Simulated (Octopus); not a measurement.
**K2S under changes of volume**

One of the cells (33.959 Å³/atom); the others are scaled copies at fixed shape and fractional positions:

```
K S
1.0
     0.00000    3.70694    3.70694
     3.70694    0.00000    3.70694
     3.70694    3.70694    0.00000
K S
2 1
Direct
  0.25000 0.25000 0.25000
  0.75000 0.75000 0.75000
  0.00000 0.00000 0.00000
```

The cell is a database's computed one.

| Quantity | Value |
| --- | --- |
| Program | Octopus 16.4 |
| Functional | PBEsol |
| Potentials or basis | pseudodojo_pbesol (PseudoDojo 0.4, PBEsol) |
| Grid spacing | 0.142 Å |
| k mesh | 6 × 6 × 6 |
| Occupations | fermi-dirac, width 0.05 eV |
| Spin | no spin polarisation |

```csv
volume (Å³/atom),energy over the lowest point (meV/atom),gap on the mesh (eV)
31.921,2.00,2.42
32.601,0.00,2.37
33.280,0.37,2.32
33.959,2.06,2.27
34.638,5.62,2.22
35.317,10.18,2.18
35.997,?,?
```

**Question.** What does the run at 35.997 Å³/atom give?

**Answer.** Energy over the lowest point 15.84 meV/atom; gap on the mesh 2.13 eV.

Worked out: A Birch-Murnaghan fit of order 3 (a polynomial in V^(-2/3)) to the other rows has its minimum at 32.87 Å³/atom with B0 = V·E''(V) = 22 GPa and B' = 7.4. It gives 15.82 meV/atom at 35.997 Å³/atom, against the run's 15.84. A straight line through the other rows of the gap, of slope -2.4 eV per unit of ln V, extrapolates to 2.13 eV, against the run's 2.13.

Energies are extrapolated to zero smearing.

A mesh can miss the band edges.

Cost: 6 of the runs behind this (PBEsol equation of state; inputs of 3 atoms) needed 6.5 to 9.3 min of wall time each (median 8.7 min), on one thread of AMD EPYC 7R43 (Zen 3) or Arm Neoverse V1. Launch command: `OMP_NUM_THREADS=1 octopus > out.log`. The hosts were shared with other jobs, which can slow a run.
